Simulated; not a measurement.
## Could CsH exist in this structure?

Plane-wave DFT with scalar-relativistic PAW potentials. The crystal relaxes under PBE to Pm-3m with a = 3.854 Å, 28.62 Å³/atom. No spin polarisation. This CsCl-type form isn't the usual stable structure of the compound.

```yaml
crystal:
  lattice:
    - [3.85375, 0.00000, 0.00000]
    - [0.00000, 3.85375, 0.00000]
    - [0.00000, 0.00000, 3.85375]
  atoms:
    - { symbol: Cs, position: [0.00000, 0.00000, 0.00000] }
    - { symbol: H, position: [0.50000, 0.50000, 0.50000] }
```

Q: Test it against the elements, against displacements at the zone centre and against strain.

A:
- Energy over the elements: -0.110 eV/atom (PBE, standard states in the same functional, gases uncorrected)
- Optical modes at Γ: all 3 real, at 416 cm⁻¹ (LDA, without the LO-TO term)
- Least eigenvalue of the elastic tensor: 10 GPa (LDA)

It passes all three tests. So it is a local minimum against everything tried and bound against the elements. Modes at other wave vectors, other structures and decomposition into other compounds weren't tested here. The modes and the tensor belong to cells relaxed at their own level (24.09 Å³/atom for the tensor), not to the cell shown; modes and shear constants soften as a cell grows, so the larger cell shown may fail a test that the smaller one passes.

Run times: 7 timed runs behind this took 3.1 to 17 s of wall time each (median 4.6 s), on one thread of Arm Neoverse V1 (where recorded). For example: PBE cell relaxation (2 atoms), 4.2 s; LDA elastic-constant run (2 atoms), 5.5 s; LDA phonon run, 17 s. This isn't a like-for-like benchmark. Some hosts were shared, and the program was a development build.
